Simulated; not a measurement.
The system is AgI.

```
I Ag
1.0
     0.00000    3.23650    3.23650
     3.23650    0.00000    3.23650
     3.23650    3.23650    0.00000
I Ag
1 1
Direct
  0.75000 0.75000 0.75000
  0.00000 0.00000 0.00000
```

Measurements of this composition are mostly on another form, of space group No. 229.

```yaml
Program: an electronic-structure code
Task: single point
Functional: PBE
Potentials_or_basis: all-electron LAPW, scalar-relativistic
Cutoff: 251 eV (chosen from the basis error)
Basis_error_allowed: 0.001 eV/atom
k_mesh: 7 × 7 × 7
Occupations: fermi-dirac, width 0.05 eV
Spin: no spin polarisation
```

On this cell: pressure 2.2 GPa; largest force zero by symmetry; band gap on the k mesh 1.34 eV, direct.

The same run follows on a disturbed copy (atoms moved at random, drawn with an rms of 0.05 Å):

```
CELL_PARAMETERS angstrom
0.00000 3.23650 3.23650
3.23650 0.00000 3.23650
3.23650 3.23650 0.00000
ATOMIC_POSITIONS crystal
I 0.75007 0.75306 0.74668
Ag 0.00024 0.99459 0.99111
```

Task: What changes?

Result: The energy moves by +2.1 meV/atom; pressure 2.3 GPa; largest force 0.157 eV/Å; band gap on the k mesh 1.31 eV, direct.

Forces on the atoms (eV/Å):
```
I   -0.122 -0.059 -0.079
Ag   0.122  0.059  0.079
```

Stress tensor (GPa, compression positive):
```
2.28 0.34 0.24
0.34 2.30 0.54
0.24 0.54 2.29
```

Caveats: spin-orbit coupling is left out, which moves the levels of the heavy elements.

Timing: of two timed runs behind this (PBE single point; inputs of 2 atoms), the shorter needed 7.4 s of wall time and the longer 61 s, on one thread of Intel Xeon 6975P-C (Granite Rapids). Launch command: `dft run input.yaml --threads 1 --pin off --max-ram 3072MiB --backend cpu --events-out ev --progress --plain --runs-dir out`. The hosts were shared, so the times are rough. The program was a development build.
